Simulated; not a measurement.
# Rb: one input, then a changed one

Structure from Materials Project entry mp-639736 (possibly hypothetical), not relaxed further. The listed cell was then made from it by scaling, straining or moving an atom.

First run: DFT, r2SCAN, all-electron LAPW, scalar-relativistic.

Command: `dft run input.yaml --threads 1 --pin off --max-ram 2048MiB --backend cpu --events-out ev --progress --plain --runs-dir out` The run took about 24 s on 1 thread of a shared machine.

```yaml
crystal:
  lattice:
    - [-2.33083672, 2.33083672, 8.3168563311]
    - [2.33083672, -2.33083672, 8.3168563311]
    - [2.33083672, 2.33083672, -8.3168563311]
  atoms:
    - { symbol: Rb, position: [0.25, 0.75, 0.5] }
    - { symbol: Rb, position: [0.5, 0.5, 0.0] }
kpoints:
  mp_grid: { grid: [12, 12, 12] }
scf:
  occupations: { method: fermi_dirac, width: 0.03 }
hamiltonian:
  xc: r2scan
  pseudopotentials: { kind: all_electron, lapw: { basis_error: 0.0005 } }
output:
  forces: true
  stress: true
  eigenvalues: true
```

Result: converged; pressure 0.21 GPa; no gap on the k mesh; 7 SCF iterations.

The input is then changed:

```diff
@@ -11,4 +11,5 @@
 scf:
   occupations: { method: fermi_dirac, width: 0.03 }
+  algorithm: direct_min
 hamiltonian:
   xc: r2scan
```

Task: What does the second run give?

Result: It converged; energy at zero smearing 0.0 meV/atom from the first run; pressure 0.21 GPa; no gap on the k mesh; 6 SCF iterations.
